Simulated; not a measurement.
The system is TiAs.

```
As Ti
1.0
     3.68019    0.00000    0.00000
    -1.84009    3.18714    0.00000
     0.00000    0.00000    6.02367
As Ti
2 2
Direct
  0.33333 0.66667 0.25000
  0.66667 0.33333 0.75000
  0.00000 0.00000 0.00000
  0.00000 0.00000 0.50000
```

The cell is a database's computed one.

Program: an electronic-structure code. Alike in all runs: cell as given; basis error allowed 0.002 eV/atom. Hardware: 2 threads of Arm Neoverse V2, on a shared host.

Task: Order these runs on this cell by their wall time, lowest first.
A. task band structure; level LDA; potentials or basis all-electron LAPW, scalar-relativistic; spin off; k mesh 8 × 8 × 5; cutoff (eV) 244; smearing fermi-dirac 0.05 eV; mesh quality not flagged
B. task band structure; level PBEsol; potentials or basis all-electron LAPW, relativistic spinors; spin SOC, no magnetisation; k mesh 6 × 6 × 4; cutoff (eV) 246; smearing fermi-dirac 0.05 eV; mesh quality coarse
C. task single point; level PBEsol; potentials or basis all-electron LAPW, scalar-relativistic; spin off; k mesh 5 × 5 × 3; cutoff (eV) 244; smearing fermi-dirac 0.03 eV; mesh quality coarse

Result: C (4 s), A (19 s), B (130 s).

Caveats: some runs use coarse meshes; the k mesh is thin for a metal, which can move the energy by tens of meV per atom (some runs).

Not every run made on this cell is shown here.
